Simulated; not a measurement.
**Is this MnN structure stable?**

It was relaxed at this level from a Materials Project cell.

Level of theory: DFT PBE, scalar-relativistic, plane waves, PAW. Settings of the last relaxation (2-atom cell): 420 eV, 22×22×22 k points, Gaussian smearing of 0.10 eV, no spin polarisation.

```cif
data_structure
_symmetry_space_group_name_H-M 'P 1'
_symmetry_Int_Tables_number 1
_cell_length_a 3.0051
_cell_length_b 3.0051
_cell_length_c 3.0051
_cell_angle_alpha 60.000
_cell_angle_beta 60.000
_cell_angle_gamma 60.000
_cell_volume 19.19
loop_
_atom_site_label
_atom_site_type_symbol
_atom_site_fract_x
_atom_site_fract_y
_atom_site_fract_z
_atom_site_occupancy
Mn1 Mn 0.00000 0.00000 0.00000 1
N1 N 0.25000 0.25000 0.25000 1
```

Energies over the elements count from the elements' standard structures at the same level (N₂ as a molecule), with no fitted energy shifts.

Q: These tests were run: energy against the elements; phonons at Γ; elastic tensor. What do they show?

A:

```csv
test,result
energy against the elements,−0.29 eV/atom
phonons at Γ,lowest optical mode 492 cm⁻¹
elastic tensor,least eigenvalue 24 GPa
```

It fails none of these tests. Competing phases weren't compared here. Phonons away from Γ weren't computed.

Trial moments died out on the coarse mesh, so the last step has no spin; another magnetic start might hold. The run for the phonons used a 24×24×24 k mesh and Fermi–Dirac smearing of 0.15 eV. The run for the elastic tensor used a 24×24×24 k mesh and Fermi–Dirac smearing of 0.15 eV.

Wall times, where recorded: PBE single point (2 atoms), 22 s; PBE cell relaxation (2 atoms), 66 s; PBE phonon run, 84 s; PBE elastic-constant run (2 atoms), 12 min. They ran on one thread of Arm Neoverse V2. Launch command: `dft run input.yaml --threads 1 --pin off --max-ram 2560MiB --backend cpu --events-out ev --progress --plain --runs-dir out`. This isn't a like-for-like benchmark. The hosts were shared with other jobs. The program was a development build.
